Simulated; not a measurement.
Input file:

```yaml
crystal:
  lattice:
    - [3.147, 0.0, 0.0]
    - [0.0, 3.147, 0.0]
    - [0.0, 0.0, 3.147]
  atoms:
    - { symbol: Zn, position: [0.5, 0.5, 0.5] }
    - { symbol: Au, position: [0.0, 0.0, 0.0] }
basis:
  ecutwfc: 420
kpoints:
  mp_grid: { grid: [14, 14, 14] }
hamiltonian:
  xc: pbesol
scf:
  occupations: { method: gaussian, width: 0.1 }
output:
  forces: true
  stress: true
  eigenvalues: true
relax:
  adjacent_minimum: "off"
  f_tol: 0.005
  max_steps: 80
  cell: { stress_tol: 0.05 }
```

Run as
```bash
dft run input.yaml --threads 1 --pin off --max-ram 2560MiB --backend cpu --events-out ev --progress --plain --runs-dir out
```

The calculation used an electronic-structure code, DFT PBEsol, scalar-relativistic, plane waves, PAW.

Part of what the program printed, abridged (final results; tables in files aren't shown):

```
SCF 5 converged in 6 iterations: F = -16288.450582 eV  dr2 = 8.26e-13
SCF converged after 6 iterations
Free energy (F): -16288.450582 eV
Harris-Foulkes:  -16288.450582 eV  (|F-HF|=0.00e0)
Internal energy: -16288.446721 eV  (E = F + TS)
E sigma→0 (E₀):  -16288.448652 eV
Entropy (-TS):   -0.003861 eV (-1.931 meV/atom)
Fermi energy:    17.268345 eV
--- Per-component energies (eV) ---
  E_band       = -161.275652
  E_kinetic    = 736.767927
  E_local      = -3215.110133  (includes V_loc(G=0)·N_el)
  E_nonlocal   = 690.394979
  E_hartree    = 1356.694846
  E_xc         = -363.533188
  E_vxc        = -328.824431  (∫ρ·V_xc dr)
  E_paw        = -11355.309142  (= ΣΔE_a)
  E_vpaw       = -757.894626  (= ΣTr[D̂ρ^β])
  E_aug_tail   = 0.000936  (compensation charges beyond the density's cutoff)
  E_ewald      = -4139.459779
  E_core_change = 1.106834  (= ΣΔE_core)
  E_smearing   = -0.003861  (= −TS)
--- Forces (eV/Å), atoms counted from 1 ---
  atom   1  Zn     0.00000000     0.00000000     0.00000000
  atom   2  Au     0.00000000     0.00000000     0.00000000
--- Stress (GPa, compression-positive) ---
        0.001758       0.000000       0.000000
        0.000000       0.001758       0.000000
        0.000000       0.000000       0.001758
  P = ⅓ Tr σ = 0.0018 GPa (0.018 kbar)
--- Band table (eV; the first three rows and the last of 120) ---
  k-point 0: bands = ["-88.9915", "-40.3618", "-40.3618", "-40.3618", "6.4447", "9.0899", "9.0899", "9.8368", "9.8368", "9.8368", "11.8039", "11.8039", "13.5358", "13.5358", "13.5358", "22.2452", "22.2452", "22.2452", "26.3424", "29.4777"]
  k-point 1: bands = ["-88.9915", "-40.3640", "-40.3617", "-40.3617", "6.5370", "9.1115", "9.1189", "9.8358", "9.8358", "9.8450", "11.7873", "11.8287", "13.4624", "13.4624", "13.5275", "21.5215", "22.4219", "22.4219", "26.7994", "29.3738"]
  k-point 2: bands = ["-88.9913", "-40.3702", "-40.3612", "-40.3612", "6.8099", "9.1739", "9.1994", "9.8334", "9.8334", "9.8682", "11.7392", "11.8980", "13.2657", "13.2657", "13.5039", "20.0688", "22.9284", "22.9284", "27.3700", "29.0921"]
  k-point 119: bands = ["-88.9884", "-40.3982", "-40.3982", "-40.3982", "9.5553", "9.5553", "9.5553", "10.2019", "10.2019", "10.7179", "10.7179", "10.7179", "14.1850", "14.1850", "18.7010", "20.9322", "21.0190", "21.0190", "21.0190", "23.2571"]
--- Relaxed structure (4 steps of the walk, 4 accepted, 1 SCFs on fresh bases) ---
  F+E_penalty+E_count = -16288.45058240 eV   max|allowed force component| = 4.832e-30 eV/Å   (the final SCF, on the basis selected at the relaxed cell)
  cell:  # Å, volume = 30.6111 Å³
    - [3.12818862, 0.0, 0.0]
    - [0.0, 3.12818862, 0.0]
    - [0.0, 0.0, 3.12818862]
  atoms:
    - { symbol: Zn, position: [0.5, 0.5, 0.5] }
    - { symbol: Au, position: [0.0, 0.0, 0.0] }
```

The relaxation met its thresholds.

Time: 17 s on 1 thread of Intel(R) Xeon(R) Platinum 8488C (Sapphire Rapids) (shared host), peak memory 0.41 GiB.

Spin–orbit coupling is left out, which can shift energies with elements as heavy as these.